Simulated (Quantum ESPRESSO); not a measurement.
**BaMn2As2 under changes of volume**

One of the cells (24.325 Å³/atom); the others are scaled copies at fixed shape and fractional positions:

```xyz
5
Lattice="-2.1318 2.1318 6.6905 2.1318 -2.1318 6.6905 2.1318 2.1318 -6.6905" Properties=species:S:1:pos:R:3 pbc="T T T"
Ba    0.0000    0.0000    0.0000
As    0.0000    0.0000    4.8429
As    0.0000    0.0000    8.5381
Mn    2.1318    0.0000    3.3452
Mn    0.0000    2.1318    3.3452
```

The cell is a database's computed one.

```yaml
Program: Quantum ESPRESSO 7.5
Functional: LDA
Potentials_or_basis: GBRV 1.5 LDA
Cutoff: 612 eV
Density_cutoff: 4898 eV
k_mesh: 5 × 5 × 5
Occupations: fermi-dirac, width 0.05 eV
Spin: collinear spin, ferromagnetic start
Starting_moments: "[0.0, 0.0, 0.0, 4.0, 4.0] μB"
```

| volume (Å³/atom) | energy over the lowest point (meV/atom) | pressure (GPa) | moment (μB per cell) |
| --- | --- | --- | --- |
| 22.866 | 0.00 | -9.3 | 6.50 |
| 23.352 | 27.93 | -9.3 | 6.91 |
| 23.839 | ? | ? | ? |
| 24.325 | 83.58 | -9.6 | 7.48 |
| 24.812 | 112.80 | -9.9 | 7.66 |
| 25.298 | 143.16 | -10.2 | 7.82 |
| 25.785 | 174.50 | -10.5 | 7.98 |

What does the run at 23.839 Å³/atom give?

Energy over the lowest point 55.37 meV/atom; pressure -9.4 GPa; moment 7.24 μB per cell.

Worked out: A Birch-Murnaghan fit of order 3 (a polynomial in V^(-2/3)) to the other rows has no minimum within the range. It gives 55.57 meV/atom at 23.839 Å³/atom, against the run's 55.37, and -dE/dV = -9.2 GPa, against -9.4. A parabola through the other rows of the moment, of slope 0.596 μB per Å³/atom there, gives 7.20 μB, against the run's 7.24.

Energies are extrapolated to zero smearing.

Caveats: all runs use coarse meshes; only a ferromagnetic start was run, and an antiferromagnetic order may lie lower in energy.

Run times: 7 timed runs behind this (LDA single point; inputs of 5 atoms) needed 91 s to 3.1 min of wall time each (median 1.9 min), on 2 MPI ranks of Intel Xeon 6975P-C (Granite Rapids). Launch command: `OMP_NUM_THREADS=1 mpirun -n 2 pw.x -nk 2 -in pw.in > pw.out`. The hosts were shared, so the times are rough.
